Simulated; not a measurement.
The system is GdPd3.

```
Gd Pd
1.0
     4.08000    0.00000    0.00000
     0.00000    4.08000    0.00000
     0.00000    0.00000    4.08000
Gd Pd
1 3
Direct
  0.00000 0.00000 0.00000
  0.50000 0.50000 0.00000
  0.50000 0.00000 0.50000
  0.00000 0.50000 0.50000
```

Base run:

| Quantity | Value |
| --- | --- |
| Program | unnamed code |
| Functional | PBEsol |
| Potentials or basis | built-in PAW |
| Cutoff | 420 eV (not typed: the program's choice for these potentials) |
| k mesh | 6 × 6 × 6 |
| Occupations | fermi-dirac, width 0.05 eV |
| Spin | collinear spin, ferromagnetic start |
| Starting moments | [10.5, 0.0, 0.0, 0.0] μB |
| Fixed moment | 10.5 μB |

Its results: pressure 9.0 GPa; site moments Gd +7.26; Pd +0.78 μB.

Problem. The run is repeated on the same cell with these changes: fixed moment from 10.5 μB to 3.5 μB; moments at the start from [10.5, 0.0, 0.0, 0.0] to [3.5, 0.0, 0.0, 0.0]. What comes out?

Solution. Pressure 1.6 GPa; site moments Gd +4.79; Pd -0.32 μB.

Caveats: the total moment is fixed, so each spin has its own Fermi level; the PAW data sets come from PBE, with cores solved anew for the run's functional, which leaves a small shift of forces and pressure; the thresholds are loose for stress.

Of two timed runs behind this (PBEsol single point; inputs of 4 atoms), the shorter needed 4.7 s of wall time and the longer 8.9 s, on 2 threads of Intel Xeon Platinum 8488C (Sapphire Rapids). Launch command: `dft run input.yaml --threads 2 --pin off --max-ram 5632MiB --backend cpu --events-out ev --progress --plain --runs-dir out`. The hosts were shared with other jobs. The program was a development build.
